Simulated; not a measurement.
A run on BiPO4

```yaml
crystal:
  lattice:
    - [4.702284696, 0.0, 0.0]
    - [0.0, 7.06743, 0.0]
    - [-0.5358420827, 0.0, 4.851236565]
  atoms:
    - { symbol: Bi, position: [0.1671, 0.75, 0.1424] }
    - { symbol: Bi, position: [0.8329, 0.25, 0.8576] }
    - { symbol: P, position: [0.3027, 0.25, 0.3733] }
    - { symbol: P, position: [0.6973, 0.75, 0.6267] }
    - { symbol: O, position: [0.2291, 0.25, 0.6761] }
    - { symbol: O, position: [0.7709, 0.75, 0.3239] }
    - { symbol: O, position: [0.3655, 0.75, 0.6013] }
    - { symbol: O, position: [0.6345, 0.25, 0.3987] }
    - { symbol: O, position: [0.175, 0.4198, 0.2102] }
    - { symbol: O, position: [0.825, 0.9198, 0.7898] }
    - { symbol: O, position: [0.825, 0.5802, 0.7898] }
    - { symbol: O, position: [0.175, 0.0802, 0.2102] }
kpoints:
  mp_grid: { grid: [5, 3, 5] }
scf:
  occupations: { method: fermi_dirac, width: 0.02 }
  max_iter: 75
hamiltonian:
  xc: pbe
  pseudopotentials: { kind: paw }
  hubbard: { sites: [{ species: O, l: f, u_eff: 30.0 }] }
output:
  forces: true
  stress: true
  populations: true
  efg:
    quadrupole_moments_barn: { Bi: -0.516, O: -0.02558 }
    contact_densities: true
```

```sh
dft run input.yaml --threads 1 --pin off --max-ram 2560MiB --backend cpu --events-out ev --progress --plain --runs-dir out
```

(1) Does this calculation finish, and if not, why?

Answers

(1) The input was rejected before any iteration. The input holds a U on a shell that isn't there. The program says:

```
Error: inconsistent input (hamiltonian.hubbard.sites[].l, hamiltonian.hubbard.sites[].shell): the file of O doesn't list 4f, and it can't be added: PBE doesn't bind the shell 4f of the free atom, whose level lies at +1.15 eV. Type an atom or ion with it (hamiltonian.pseudopotentials.projection_atoms), take another file or name another shell
```

Against a sound input the change was `hamiltonian.hubbard`: not typed → {sites: [{species: O, l: f, u_eff: 30.0}]}; `scf.max_iter`: not typed → 75.

With the sound settings the run converges and gives V_zz (10²¹ V/m²) Bi -26.4 (η 0.19), P 1.15 (η 0.70), O5 9.77 (η 0.59), O7 8.10 (η 0.77), O9 8.49 (η 0.49); a site carries the number of its first atom in the input. The calculated pressure of 7 GPa (PBE) comes partly from the unrelaxed atoms: it is 3.3 GPa once they are relaxed in the same cell. The largest force is 1.2 eV/Å, so the atoms aren't at the calculated equilibrium and relaxing them would move these values. Spin–orbit coupling is left out, which by the program's warning shifts gradients at and beside heavy atoms such as Bi by some per cent, and by up to a factor of two.
